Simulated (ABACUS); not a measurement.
**CdTe: equation of state with PBEsol**

Crystal: CdTe.

```
Te Cd
1.0
     4.63327    0.00000    0.00000
    -2.31663    4.01253    0.00000
     0.00000    0.00000    7.60243
Te Cd
2 2
Cartesian
  2.3166 1.3375 6.6494
  0.0000 2.6750 2.8481
  2.3166 1.3375 3.8040
  0.0000 2.6750 0.0028
```

Measurements of this composition are mostly on another form, of space group No. 216.

```json
{"Program": "ABACUS 3.10.1", "Task": "equation of state", "Functional": "PBEsol", "Potentials or basis": "PseudoDojo NC SR 0.4.1 PBEsol standard", "Cutoff": "1401 eV", "Density cutoff": "5606 eV", "Basis": "plane waves", "k mesh": "7 × 7 × 4", "Occupations": "fermi-dirac, width 0.05 eV", "Spin": "no spin polarisation"}
```

| Property | Result |
| --- | --- |
| Equilibrium volume | 34.24 Å³/atom |
| Bulk modulus at fixed shape and positions | 41 GPa |
| Pressure derivative of the bulk modulus | 4.8 |

Energy against volume, from the lowest point:
```
volume (Å³/atom)  energy (meV/atom)
          33.214               3.81
          33.921               0.00
          34.628               0.15
          35.334               3.82
          36.041              10.60
          36.748              20.15
          37.454              32.15
```

All runs of the series together: 10 min on 4 threads of AMD EPYC 9R45 96-Core Processor (Zen 5) (shared host).

Caveat: the cell was scaled at fixed shape and fractional positions, which overstates the stiffness of a crystal with free parameters, most of all of layers and chains. Spin-orbit coupling is left out, which matters for the levels of Te.
